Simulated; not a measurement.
# TaNO: Electric field gradients

The cell is a structure deposited in the COD, ions relaxed with PBE at fixed cell.

```
Ta N O
1.0
     4.99000    0.00000    0.00000
     0.00000    5.05000    0.00000
    -0.88509    0.00000    5.12412
Ta N O
4 4 4
Direct
  0.29376 0.04566 0.21589
  0.70624 0.54566 0.28411
  0.70624 0.95434 0.78411
  0.29376 0.45434 0.71589
  0.44285 0.75589 0.47979
  0.55715 0.25589 0.02021
  0.55715 0.24411 0.52021
  0.44285 0.74411 0.97979
  0.06210 0.32583 0.34671
  0.93790 0.82583 0.15329
  0.93790 0.67417 0.65329
  0.06210 0.17417 0.84671
```

Sites (sets of like atoms) are named by element and the number of their first atom in this list.

Computed with an electronic-structure code: DFT, PBE, plane waves and PAW (field gradients read without the response of the frozen cores, which leaves them typically 4 to 6 % off), scalar-relativistic, 420 eV cutoff, Γ-centred 4×4×4 k-points, Fermi–Dirac smearing 0.02 eV.

C_Q = eQV_zz/h, which is 24.18 MHz for Q = 1 b and V_zz = 10²¹ V/m²; η = (V_xx − V_yy)/V_zz. Directions are in the Cartesian axes of the cell vectors above, for the atom listed; none is given where the gradient is under 0.02 or η is above 0.95.

```
site  first atom                             first shell  V_zz (10²¹ V/m²)     η  direction of V_zz (x, y, z)
  Ta           1  3 O at 2.02–2.17 Å, 4 N at 2.06–2.17 Å            -12.07  0.77               0.26 0.96 0.13
   N           5                     4 Ta at 2.06–2.17 Å              1.15  0.48              0.81 0.46 -0.35
   O           9                     3 Ta at 2.02–2.17 Å             -3.04  0.88              0.63 0.69 -0.36
```

Without spin–orbit coupling the gradients at and beside Ta can be off by some per cent, at some sites by more.

Run time: the run behind this (12 atoms in its input) took 53 s on one thread of Intel Xeon Platinum 8375C (Ice Lake), with a peak memory of 0.57 GiB. The command was `dft run input.yaml --threads 1 --pin off --max-ram 3072MiB --backend cpu --events-out ev --progress --plain --runs-dir out`. The host was shared with other jobs. The program was a development build.
